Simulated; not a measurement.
A (001) slab of In₂Se₃ (R3m (No. 160)), 10 planes, outer planes In (top) and Se (bottom), with 10 atoms (In4Se6) in a surface cell of A = 14.182 Å², as cut from the bulk:

```yaml
crystal:
  lattice:
    - [4.04674, 0.00000, 0.00000]
    - [-2.02337, 3.50458, 0.00000]
    - [0.00000, 0.00000, 32.04262]
  atoms:
    - { symbol: Se, position: [0.66667, 0.33333, 0.23406] }
    - { symbol: In, position: [0.33333, 0.66667, 0.27931] }
    - { symbol: Se, position: [0.33333, 0.66667, 0.35618] }
    - { symbol: Se, position: [0.00000, 0.00000, 0.42545] }
    - { symbol: In, position: [0.66667, 0.33333, 0.46597] }
    - { symbol: Se, position: [0.33333, 0.66667, 0.53403] }
    - { symbol: In, position: [0.00000, 0.00000, 0.57928] }
    - { symbol: Se, position: [0.00000, 0.00000, 0.65615] }
    - { symbol: Se, position: [0.66667, 0.33333, 0.72541] }
    - { symbol: In, position: [0.33333, 0.66667, 0.76594] }
```

All numbers below come from DFT PBE+D3(BJ), scalar-relativistic, plane waves, PAW. Cutoff 420 eV; k points 9×9×1 on the computed 10-atom cell (Γ-centred); Gaussian smearing, width 0.10 eV; no spin polarisation. A dipole correction removes the field between periodic images along c.

Against the same 10 atoms in the bulk, the slab as cut lies 0.950 eV higher and the relaxed slab 0.820 eV higher.

Question: Work out the surface energy before and after relaxation.

Answer: The slab has two faces, so γ = (E_slab − N·E_bulk)/(2A), the mean of both. As cut: 0.950/(2 × 14.182) = 0.0335 eV/Å², and 1 eV/Å² = 16.02 J/m², so γ = 0.54 J/m². Relaxed: 0.820/(2 × 14.182) = 0.0289 eV/Å² = 0.46 J/m². Relaxation recovers 14 % of the cost of cutting.

Question: What is the ideal work of this cut, per area?

Answer: Griffith's ideal work is 2γ: 1.07 J/m² if the new faces stay rigid, 0.93 J/m² if they relax. Other cuts parallel to this plane can cost less. One thickness was run, 10 planes, so γ can still shift with it.

Spin polarisation was left out, and a magnetic state may lie lower.

Wall times, where recorded: PBE+D3(BJ) single point (2 runs, 5 to 10 atoms), 58 to 62 s each on one thread (processor not recorded); PBE+D3(BJ) relaxation (10 atoms), 4 min on one thread (processor not recorded); PBE+D3(BJ) cell relaxation (5 atoms), 13 min on one thread of Intel Xeon Platinum 8375C (Ice Lake). Launch command of the longest: `dft run input.yaml --threads 1 --pin off --max-ram 2560MiB --backend cpu --events-out ev --progress --plain --runs-dir out`. This isn't a like-for-like benchmark. Some hosts were shared, and the program was a development build.
